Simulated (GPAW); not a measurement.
Set up this calculation in GPAW 26.7.0, as an ASE script.

```
Task                : equation of state
Functional          : LDA
Potentials or basis : the program's PAW data sets (release 1.2.1) made for this functional
Cutoff              : 600 eV
Basis               : pw
k mesh              : 9 × 9 × 5
Occupations         : gaussian, width 0.05 eV
Spin                : no spin polarisation
Maxiter             : 150
Eos scales          : [0.94, 0.96, 0.98, 1.0, 1.02, 1.04, 1.06]
```

The structure of Sc lies in POSCAR:

```
Sc
1.0
    3.3090000000      0.0000000000      0.0000000000
   -1.6545000000      2.8656780611      0.0000000000
    0.0000000000      0.0000000000      5.2733000000
Sc
2
Direct
    0.6666666667      0.3333333333      0.7500000000
    0.3333333333      0.6666666667      0.2500000000
```

These files were run (other wordings do the same):

run.py

```python
from ase.eos import EquationOfState
from ase.io import Trajectory, read
from ase.units import GPa
from gpaw import GPAW, PW

atoms = read('POSCAR')

traj = Trajectory('eos.traj', 'w')
volumes, energies = [], []
for x in [0.94, 0.96, 0.98, 1.0, 1.02, 1.04, 1.06]:
    a = atoms.copy()
    a.set_cell(atoms.cell * x**(1 / 3), scale_atoms=True)
    calc = GPAW(mode=PW(600),
                xc='LDA',
                kpts={'size': (9, 9, 5), 'gamma': True},
                occupations={'name': 'methfessel-paxton', 'order': 0, 'width': 0.05},
                nbands=23,
                convergence={'density': 1e-05, 'energy': 1e-05},
                maxiter=150,
                txt=f'eos-{x:.2f}.txt')
    a.calc = calc
    energies.append(a.get_potential_energy(force_consistent=True))
    volumes.append(a.get_volume())
    p = -a.get_stress()[:3].mean() / GPa
    calc.write(f'eos-{x:.2f}.gpw')
    traj.write(a)
    print(f'{x:.2f} {volumes[-1]:10.4f} A^3 {energies[-1]:14.6f} eV {p:9.3f} GPa', flush=True)

v0, e0, B = EquationOfState(volumes, energies, eos='birchmurnaghan').fit()
print(f'V0 = {v0:.4f} A^3, E0 = {e0:.6f} eV, B0 = {B / GPa:.2f} GPa')
```

Potentials or basis: the program's PAW data sets (release 1.2.1) made for this functional, pw.

Run with:

```bash
$ OMP_NUM_THREADS=1 python run.py
```

Results of the run:

- Equilibrium volume: 22.56 Å³/atom (rough: see the caveat)
- Bulk modulus at fixed shape and positions: 61 GPa (rough)

Caveat: the minimum lies near or beyond the end of the volumes run; the cell was scaled at fixed shape and fractional positions, which overstates the stiffness of a crystal with free parameters, most of all of layers and chains.

Wall time 5.1 min on 1 thread of Arm Neoverse N1, on a shared host, peak memory 0.32 GiB.
